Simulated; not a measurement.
Runs of the program on CuO. It takes space group P4/mmm (No. 123, tetragonal). The conventional cell has a = 4.161 Å, b = 4.161 Å, c = 3.888 Å, α = 90.00°, β = 90.00°, γ = 90.00°. Cu (site symmetry mmm) is surrounded by 4 O at 1.94 to 2.08 Å. Cu (site symmetry 4/mmm) has 6 O at 1.94 to 2.08 Å as nearest neighbours. O (site symmetry 4/mmm) has 6 Cu at 1.94 to 2.08 Å as nearest neighbours. O (site symmetry mmm) has 4 Cu at 1.94 to 2.08 Å as nearest neighbours. Measurements of this composition are mostly on another form, of space group No. 15.

```tsv
task	level	cell	k mesh	gap on the mesh (eV)	pressure (GPa)	relaxed volume (Å³/atom)
projected density of states	LDA	as given	7 × 7 × 7	none	(a)	-
relaxation of cell and atoms	PBE	relaxed	7 × 7 × 7	none	0.0	11.48
projected density of states	BLYP	as given	7 × 7 × 7	none	7.5	-
projected density of states	revPBE	as given	7 × 7 × 7	none	(b)	-
projected density of states	RPBE	as given	7 × 7 × 7	none	6.7	-
relaxation of cell and atoms	PBE+D4	relaxed	7 × 7 × 7	none	0.0	(c)
single point	PBE	as given	11 × 11 × 12	none	1.8	-
relaxation of cell and atoms	PBE+D3(BJ)	relaxed	7 × 7 × 7	none	0.0	11.04
```

Alike in all rows: potentials or basis built-in PAW; no spin polarisation; cutoff (eV) 420; smearing fermi-dirac 0.05 eV.

Question: Estimate the missing entries.

Answer: (a) -11.5; (b) 5.3; (c) 11.08.

Caveats: an odd number of electrons without spin polarisation forces a metal; a magnetic or distorted state may lie lower; the run has no spin polarisation; semilocal functionals often make such compounds metallic where correlation or magnetic order opens a gap, which also shifts bond lengths; the PAW data sets come from PBE, with cores solved anew for the run's functional, which leaves a small shift of forces and pressure (some runs); the plane-wave basis is chosen anew once the cell has moved, so the energies of steps on either side of that aren't comparable (some runs); pairwise dispersion overbinds metals, which lowers pressure and volume (some runs).

A gap of «none» marks a metal or a gap under the smearing width.

Time and hardware: 8 timed runs behind this (inputs of 6 atoms) took 12 to 33 s of wall time each (median 13 s), on 2 threads of Arm Neoverse V1 or Arm Neoverse V2. Of these: PBE single point, 13 s; PBE+D4 cell relaxation, 22 s; PBE cell relaxation, 27 s; PBE+D3(BJ) cell relaxation, 33 s. Launch command: `dft run input.yaml --threads 2 --pin off --max-ram 5632MiB --backend cpu --events-out ev --progress --plain --runs-dir out`. Each time covers all that its run computed. The hosts were shared with other jobs. The program was a development build.
